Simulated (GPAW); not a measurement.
Runs of GPAW 26.7.0 on NbB2. The structure is hexagonal, space group P6/mmm (No. 191). The conventional cell has a = 3.086 Å, b = 3.086 Å, c = 3.306 Å, α = 90.00°, β = 90.00°, γ = 120.00°. Around Nb (site symmetry 6/mmm) lie 12 B at 2.43 Å. B (site symmetry -6m2) has 3 B at 1.78 Å as nearest neighbours. 

```tsv
task	level	potentials or basis	spin	cell	k mesh	eigensolver	optimizer	fmax	max steps	convergence	gap on the mesh (eV)	pressure (GPa)	V0 of scaled cells (Å³/atom)	relaxed volume (Å³/atom)	B0 (GPa)
relaxation of cell and atoms	BLYP	PAW data sets generated in the run's folder for this functional, pw	off	relaxed	10 × 10 × 8	davidson	BFGS	0.01 eV/Å	40	density=1e-05 forces=0.0001	none	-0.1	-	9.53	-
equation of state	LDA	PAW data sets generated in the run's folder for this functional, pw	off	as given	7 × 7 × 6	-	-	-	-	-	-	-	(c)	-	314
equation of state	vdW-DF-cx	GPAW PAW data sets (gpaw-data 1.2.1), pw	off	as given	7 × 7 × 6	-	-	-	-	-	-	-	9.24	-	(a)
band structure	r2SCAN	GPAW PAW data sets (gpaw-data 1.2.1), pw	SOC, no magnetisation	as given	7 × 7 × 6	-	-	-	-	-	-	4.6	-	-	-
relaxation of cell and atoms	RPBE+D4	the program's PAW data sets (release 1.2.1) made for this functional, pw	off	relaxed	10 × 10 × 8	-	BFGS	0.02 eV/Å	100	density=1e-05 forces=0.0001	none	0.0	-	(b)	-
relaxation of cell and atoms	RPBE+D3(BJ)	the program's PAW data sets (release 1.2.1) made for this functional, pw	off	relaxed	10 × 10 × 8	-	BFGS	0.05 eV/Å	100	density=1e-05 forces=0.0001	none	0.0	-	8.16	-
band structure	revPBE	the program's PAW data sets (release 1.2.1) made for this functional, pw	off	as given	10 × 10 × 8	-	-	-	-	-	-	8.5	-	-	-
relaxation of cell and atoms	RPBE	the program's PAW data sets (release 1.2.1) made for this functional, pw	off	relaxed	10 × 10 × 8	-	LBFGS	0.05 eV/Å	60	density=1e-05 forces=0.0001	none	0.2	-	9.38	-
```

Alike in all rows: cutoff (eV) 800; smearing fermi-dirac 0.05 eV.

Estimate the missing entries.

(a) 291; (b) 8.88; (c) 8.90.

Caveats: the real-space grid changes only in steps as the cell moves (some runs); the cell was scaled at fixed shape and fractional positions, which overstates the stiffness of a crystal with free parameters, most of all of layers and chains (some runs); the PAW data sets were made with another functional, which shifts forces and pressure a little (some runs); pairwise dispersion overbinds metals, which lowers pressure and volume (some runs); spin-orbit coupling was added after a scalar SCF, so levels and gaps hold it while energy, forces, pressure and moments don't (some runs); this program's spin-orbit splittings come out too wide for heavy elements (some runs); the volume moved by -10 % from the deposited cell, more than functionals usually miss (some runs).

A k mesh can miss the band edges, and rows without SOC leave out spin-orbit coupling on Nb.

A gap of «none» marks a metal or a gap under the smearing width.

Runs at the PBE level aren't shown here.

Timing: 8 timed runs behind this (inputs of 3 atoms) needed 93 s to 6.1 min of wall time each (median 2.5 min), on one thread of Arm Neoverse V1. Among them: revPBE band structure, 93 s; RPBE cell relaxation, 2.1 min; LDA equation of state, 2.2 min; r2SCAN band structure, 2.7 min; BLYP cell relaxation, 4.3 min; RPBE+D4 cell relaxation, 6.1 min. The times give a sense of scale, and aren't a controlled comparison. The hosts were shared with other jobs.
